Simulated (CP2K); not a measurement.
InP:

```
CELL_PARAMETERS angstrom
4.16811 0.00000 0.00000
-2.08406 3.60969 0.00000
0.00000 0.00000 6.83999
ATOMIC_POSITIONS crystal
In 0.33333 0.66667 0.00020
In 0.66667 0.33333 0.50020
P 0.33333 0.66667 0.37480
P 0.66667 0.33333 0.87480
```

Measurements of this composition are mostly on another form, of space group No. 216.

Base run:

- Program: CP2K 2026.2
- Functional: PBE
- Potentials or basis: POTENTIAL_UZH In GTH-PBE-q13, P GTH-PBE-q5; TZV2P-MOLOPT-PBE-GTH basis
- Density cutoff: 6123 eV
- k mesh: 7 × 7 × 4
- Occupations: fermi-dirac, width 0.05 eV
- Spin: no spin polarisation

Its results: band gap on the k mesh 0.62 eV, direct; pressure 2.1 GPa.

The run is repeated on the same cell with these changes: potentials or basis from POTENTIAL_UZH In GTH-PBE-q13, P GTH-PBE-q5; TZV2P-MOLOPT-PBE-GTH basis to POTENTIAL_UZH In GTH-PBE-q13, P GTH-PBE-q5; ccGRB-D basis; basis sets from In TZV2P-MOLOPT-PBE-GTH-q13, P TZV2P-MOLOPT-PBE-GTH-q5 to In ccGRB-D-q13, P ccGRB-D-q5. What comes out?

Band gap on the k mesh 0.75 eV, direct; pressure 3.2 GPa.

Caveats: spin-orbit coupling is left out, which moves the levels of the heavy elements; the basis of atomic orbitals isn't converged, which shifts pressures, moduli and gaps.

Timing: of two timed runs behind this (inputs of 4 atoms), the shorter needed 20 s of wall time and the longer 1.7 min, on one thread of Arm Neoverse V2. Launch command: `OMP_NUM_THREADS=1 cp2k.psmp -i inp_charges.inp -o inp_charges.out`. The hosts were shared, so the times are rough.
